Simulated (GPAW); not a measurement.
# Fe (P6_3/mmc) in GPAW: a series of runs

Aim: see how the results for Fe move with the level of theory and the settings. Levels: PBEsol, PBEsol+D3, PBEsol+D3(BJ), PBEsol+D3(BJ)+ATM, PBEsol+D4. Tasks: relaxation of cell and atoms.

All numbers are computed with GPAW 26.7.0; they aren't measurements. Logs are shortened: lines on timing, memory, paths and dates and some standing lists are left out, and cuts for length are marked. The log counts tension as positive stress, the text compression.

### Step 1. Starting point

Symmetry: P6_3/mmc, No. 194, hexagonal system. Conventional cell: a = 2.434 Å, b = 2.434 Å, c = 3.842 Å, α = 90.00°, β = 90.00°, γ = 120.00°. Fe (site symmetry -6m2) is surrounded by 12 Fe at 2.38 to 2.43 Å.

This isn't the form of Fe at room conditions, which is bcc.

### Step 2. Relaxation of cell and atoms, PBEsol, collinear spin, ferromagnetic start

File run.py:

```python
from ase import Atoms
from ase.filters import FrechetCellFilter
from ase.io import write
from ase.optimize import BFGS
from gpaw import GPAW, PW, setup_paths

setup_paths.insert(0, '.')

atoms = Atoms(['Fe', 'Fe'],
              cell=[[2.4341575853, 0.0, 0.0],
                    [-1.2170787927, 2.1080423057, 0.0],
                    [0.0, 0.0, 3.84193447]],
              scaled_positions=[[0.6666666667, 0.3333333333, 0.75],
                                [0.3333333333, 0.6666666667, 0.25]],
              pbc=True)
atoms.set_initial_magnetic_moments([3.0, 3.0])

calc = GPAW(mode=PW(600),
            xc='PBEsol',
            kpts={'size': (9, 9, 5), 'gamma': True},
            occupations={'name': 'fermi-dirac', 'width': 0.05},
            nbands=19,
            convergence={'density': 1e-05, 'forces': 0.0001},
            maxiter=150,
            txt='gpaw.txt')
atoms.calc = calc
opt = BFGS(FrechetCellFilter(atoms), trajectory='relax.traj', logfile='-')
done = opt.run(fmax=0.02, steps=60)
calc.write('gs.gpw')
write('result.traj', atoms)
print('Converged:', done)
print('Cell:', atoms.cell.cellpar().round(4))
print('Volume:', round(atoms.get_volume(), 4))
print(atoms.get_scaled_positions().round(5))
```

Potentials or basis: PAW data sets generated in the run's folder for this functional, pw.

The run is started by

```sh
$ gpaw-setup -f PBEsol Fe
$ OMP_NUM_THREADS=1 python run.py
```

gpaw.txt:

```text
__  _  _
 | _ |_)|_||  |
 |__||  | ||/\| - 26.7.0

Input parameters:
  mode=PW(ecut=600.0),
  convergence={'density': 1e-05, 'forces': 0.0001},
  kpts=MonkhorstPack(size=(9, 9, 5), gamma=True),
  maxiter=150,
  nbands=19,
  occupations=Occupations(name='fermi-dirac', width=0.05),
  xc=XC(name='PBEsol')

Diagonalizing LCAO Hamiltonian
Converting LCAO to pw mode

          Fe

        Fe

Atoms  # Å, Bohr magnetons
|   | symbol |         x |        y |        z |    initial magnetic moments |
|---|--------|-----------|----------|----------|-----------------------------|
| 0 |     Fe |  1.217079 | 0.702681 | 2.881451 | ( 0.0000,  0.0000,  3.0000) |
| 1 |     Fe | -0.000000 | 1.405362 | 0.960484 | ( 0.0000,  0.0000,  3.0000) |

Unit cell  # Å
| periodic |         x |        y |        z |  lengths |     angles |
|----------|-----------|----------|----------|----------|------------|
|      yes |  2.434158 | 0.000000 | 0.000000 | 2.434158 |  90.000000 |
|      yes | -1.217079 | 2.108042 | 0.000000 | 2.434158 |  90.000000 |
|      yes |  0.000000 | 0.000000 | 3.841934 | 3.841934 | 120.000000 |

Number of symmetries: 12
Symmetry operations  # r_c * U_cc + t_c -> r_c
|    | kind |            matrix            |
|----|------|------------------------------|
|  0 |  σ   |  1, 1, 0,  0,-1, 0,  0, 0, 1 |
|  1 |  S6  |  1, 1, 0, -1, 0, 0,  0, 0,-1 |
|  2 |  E   |  1, 0, 0,  0, 1, 0,  0, 0, 1 |
|  3 |  C2  |  1, 0, 0, -1,-1, 0,  0, 0,-1 |
|  4 |  C2  |  0, 1, 0,  1, 0, 0,  0, 0,-1 |
|  5 |  C3  |  0, 1, 0, -1,-1, 0,  0, 0, 1 |
|  6 |  S6  |  0,-1, 0,  1, 1, 0,  0, 0,-1 |
|  7 |  σ   |  0,-1, 0, -1, 0, 0,  0, 0, 1 |
|  8 |  σ   | -1, 0, 0,  1, 1, 0,  0, 0, 1 |
|  9 |  i   | -1, 0, 0,  0,-1, 0,  0, 0,-1 |
| 10 |  C3  | -1,-1, 0,  1, 0, 0,  0, 0, 1 |
| 11 |  C2  | -1,-1, 0,  0, 1, 0,  0, 0,-1 |

BZ-sampling:
  Number of BZ points: 405
  Number of IBZ points: 50

  Monkhorst-Pack size: [9, 9, 5]
  Monkhorst-Pack shift: [0, 0, 0]

K-points  # in reciprocal-cell coordinates
|     |                                coordinates |     weight |
|-----|--------------------------------------------|------------|
|   0 | (  0.00000000,   0.00000000,   0.00000000) | 0.00246914 |
|   1 | (  0.00000000,   0.00000000,   0.20000000) | 0.00493827 |
|   2 | (  0.00000000,   0.00000000,   0.40000000) | 0.00493827 |
|   3 | (  0.11111111,   0.00000000,  -0.40000000) | 0.01481481 |
|   4 | (  0.11111111,   0.00000000,  -0.20000000) | 0.01481481 |
|   5 | (  0.11111111,   0.00000000,   0.00000000) | 0.01481481 |
|   6 | (  0.11111111,   0.00000000,   0.20000000) | 0.01481481 |
|   7 | (  0.11111111,   0.00000000,   0.40000000) | 0.01481481 |
|   8 | (  0.22222222,  -0.11111111,   0.00000000) | 0.01481481 |
|   9 | (  0.22222222,  -0.11111111,   0.20000000) | 0.02962963 |
| ... |                                            |            |
[... 135 lines left out ...]
Fermi level: 12.126
Eigenvalues  # (at kpt = [0.000, 0.000, 0.000])
| band index |      eig [eV] | occ [0-1] |      eig [eV] | occ [0-1] |
|------------|---------------|-----------|---------------|-----------|
|          0 |         2.803 |     1.000 |         2.803 |     1.000 |
|          1 |         6.885 |     1.000 |         6.885 |     1.000 |
|          2 |        10.313 |     1.000 |        10.313 |     1.000 |
|          3 |        10.313 |     1.000 |        10.313 |     1.000 |
|          4 |        10.474 |     1.000 |        10.474 |     1.000 |
|          5 |        10.813 |     1.000 |        10.813 |     1.000 |
[... 9 lines left out ...]
|         15 |        37.658 |     0.000 |        37.664 |     0.000 |
|         16 |        37.844 |     0.000 |        37.946 |     0.000 |
|        ... |               |           |               |           |
|         18 |        37.961 |     0.000 |        38.062 |     0.000 |

No gap
No difference between direct/indirect transitions

Stress tensor  # eV/Ang^3
|         x |         y |         z |
|-----------|-----------|-----------|
| -0.012653 | -0.000000 |  0.000000 |
[... 50 lines left out ...]
[... 126 lines left out ...]
Fermi level: 12.069
Eigenvalues  # (at kpt = [0.000, 0.000, 0.000])
| band index |      eig [eV] | occ [0-1] |      eig [eV] | occ [0-1] |
|------------|---------------|-----------|---------------|-----------|
|          0 |         2.766 |     1.000 |         2.766 |     1.000 |
|          1 |         6.850 |     1.000 |         6.850 |     1.000 |
|          2 |        10.266 |     1.000 |        10.266 |     1.000 |
|          3 |        10.266 |     1.000 |        10.266 |     1.000 |
|          4 |        10.420 |     1.000 |        10.420 |     1.000 |
|          5 |        10.761 |     1.000 |        10.761 |     1.000 |
[... 9 lines left out ...]
|         15 |        37.591 |     0.000 |        37.591 |     0.000 |
|         16 |        37.793 |     0.000 |        37.801 |     0.000 |
|        ... |               |           |               |           |
|         18 |        37.867 |     0.000 |        37.867 |     0.000 |

No gap
No difference between direct/indirect transitions

Stress tensor  # eV/Ang^3
|         x |         y |         z |
|-----------|-----------|-----------|
| -0.006463 | -0.000000 | -0.000000 |
| -0.000000 | -0.006463 | -0.000000 |
| -0.000000 |  0.000000 | -0.014766 |

Forces  # eV/Ang
|        x |        y |        z |
|----------|----------|----------|
| -0.00000 | -0.00000 | -0.00001 |  # Fe   0
|  0.00000 |  0.00000 |  0.00001 |  # Fe   1

Interpolating wave functions to new cell

          Fe

        Fe

Atoms  # Å, Bohr magnetons
|   | symbol |         x |        y |        z |    initial magnetic moments |
|---|--------|-----------|----------|----------|-----------------------------|
| 0 |     Fe |  1.219504 | 0.704081 | 2.893572 | ( 0.0000,  0.0000, -0.0000) |
| 1 |     Fe | -0.000000 | 1.408162 | 0.964524 | ( 0.0000,  0.0000, -0.0000) |

Unit cell  # Å
| periodic |         x |        y |         z |  lengths |     angles |
|----------|-----------|----------|-----------|----------|------------|
|      yes |  2.439009 | 0.000000 |  0.000000 | 2.439009 |  90.000000 |
|      yes | -1.219504 | 2.112243 | -0.000000 | 2.439009 |  90.000000 |
|      yes |  0.000000 | 0.000000 |  3.858096 | 3.858096 | 120.000000 |

Number of symmetries: 12
Symmetry operations  # r_c * U_cc + t_c -> r_c
|    | kind |            matrix            |
|----|------|------------------------------|
|  0 |  σ   |  1, 1, 0,  0,-1, 0,  0, 0, 1 |
|  1 |  S6  |  1, 1, 0, -1, 0, 0,  0, 0,-1 |
|  2 |  E   |  1, 0, 0,  0, 1, 0,  0, 0, 1 |
|  3 |  C2  |  1, 0, 0, -1,-1, 0,  0, 0,-1 |
|  4 |  C2  |  0, 1, 0,  1, 0, 0,  0, 0,-1 |
|  5 |  C3  |  0, 1, 0, -1,-1, 0,  0, 0, 1 |
|  6 |  S6  |  0,-1, 0,  1, 1, 0,  0, 0,-1 |
|  7 |  σ   |  0,-1, 0, -1, 0, 0,  0, 0, 1 |
|  8 |  σ   | -1, 0, 0,  1, 1, 0,  0, 0, 1 |
|  9 |  i   | -1, 0, 0,  0,-1, 0,  0, 0,-1 |
| 10 |  C3  | -1,-1, 0,  1, 0, 0,  0, 0, 1 |
| 11 |  C2  | -1,-1, 0,  0, 1, 0,  0, 0,-1 |

BZ-sampling:
  Number of BZ points: 405
  Number of IBZ points: 50

  Monkhorst-Pack size: [9, 9, 5]
  Monkhorst-Pack shift: [0, 0, 0]

K-points  # in reciprocal-cell coordinates
|     |                                coordinates |     weight |
|-----|--------------------------------------------|------------|
|   0 | (  0.00000000,   0.00000000,   0.00000000) | 0.00246914 |
|   1 | (  0.00000000,   0.00000000,   0.20000000) | 0.00493827 |
|   2 | (  0.00000000,   0.00000000,   0.40000000) | 0.00493827 |
|   3 | (  0.11111111,   0.00000000,  -0.40000000) | 0.01481481 |
|   4 | (  0.11111111,   0.00000000,  -0.20000000) | 0.01481481 |
|   5 | (  0.11111111,   0.00000000,   0.00000000) | 0.01481481 |
|   6 | (  0.11111111,   0.00000000,   0.20000000) | 0.01481481 |
|   7 | (  0.11111111,   0.00000000,   0.40000000) | 0.01481481 |
|   8 | (  0.22222222,  -0.11111111,   0.00000000) | 0.01481481 |
|   9 | (  0.22222222,  -0.11111111,   0.20000000) | 0.02962963 |
| ... |                                            |            |
[... 134 lines left out ...]
|          4 |        10.344 |     1.000 |        10.344 |     1.000 |
|          5 |        10.691 |     1.000 |        10.691 |     1.000 |
[... 9 lines left out ...]
|         15 |        37.473 |     0.000 |        37.473 |     0.000 |
|         16 |        37.701 |     0.000 |        37.702 |     0.000 |
|        ... |               |           |               |           |
|         18 |        37.729 |     0.000 |        37.729 |     0.000 |

No gap
No difference between direct/indirect transitions

Stress tensor  # eV/Ang^3
|        x |        y |         z |
|----------|----------|-----------|
| 0.001444 | 0.000000 |  0.000000 |
| 0.000000 | 0.001444 |  0.000000 |
| 0.000000 | 0.000000 | -0.001792 |

Forces  # eV/Ang
|        x |        y |        z |
|----------|----------|----------|
| -0.00000 |  0.00000 | -0.00000 |  # Fe   0
|  0.00000 | -0.00000 |  0.00000 |  # Fe   1

# Writing to gs.gpw (mode='')
```

It took 65 s on 1 thread of Arm Neoverse V2, shared host; peak memory 0.21 GiB.

What came out:

```yaml
Free_energy: -19.4119 eV
Relaxed_volume: 9.94 Å³/atom
Relaxed_cell: a = 2.439 Å, b = 2.439 Å, c = 3.858 Å, α = 90.00°, β = 90.00°, γ = 120.00°
Space_group_after_relaxing_to_0.05_Å: P6_3/mmc (No. 194)
Energy_gained_by_relaxing: 0.8 meV/atom
Ionic_steps: 3
Pressure_after_relaxing: -0.1 GPa
Band_gap_on_the_k_mesh: none (metal or under the smearing width)
Net_moment: 0.00 μB per cell
```

Step by step:
| step | energy change (eV) | largest force (eV/Å) | pressure (GPa) | volume (Å³) |
| --- | --- | --- | --- | --- |
| 1 | 0.0000 | 0.0000 | 2.63 | 19.71 |
| 2 | -0.0010 | 0.0000 | 1.48 | 19.78 |
| 3 | -0.0016 | 0.0000 | -0.06 | 19.88 |

Final structure:
```yaml
crystal:
  lattice:
    - [2.43901, 0.00000, 0.00000]
    - [-1.21950, 2.11224, 0.00000]
    - [0.00000, 0.00000, 3.85810]
  atoms:
    - { symbol: Fe, position: [0.66667, 0.33333, 0.75000] }
    - { symbol: Fe, position: [0.33333, 0.66667, 0.25000] }
```

Caveat: each step starts from the last one's moments, so a moment once lost doesn't come back; the starting moments collapsed, and a magnetic state may lie lower; the real-space grid changes only in steps as the cell moves.

(Part 1 of 2 ends here.)
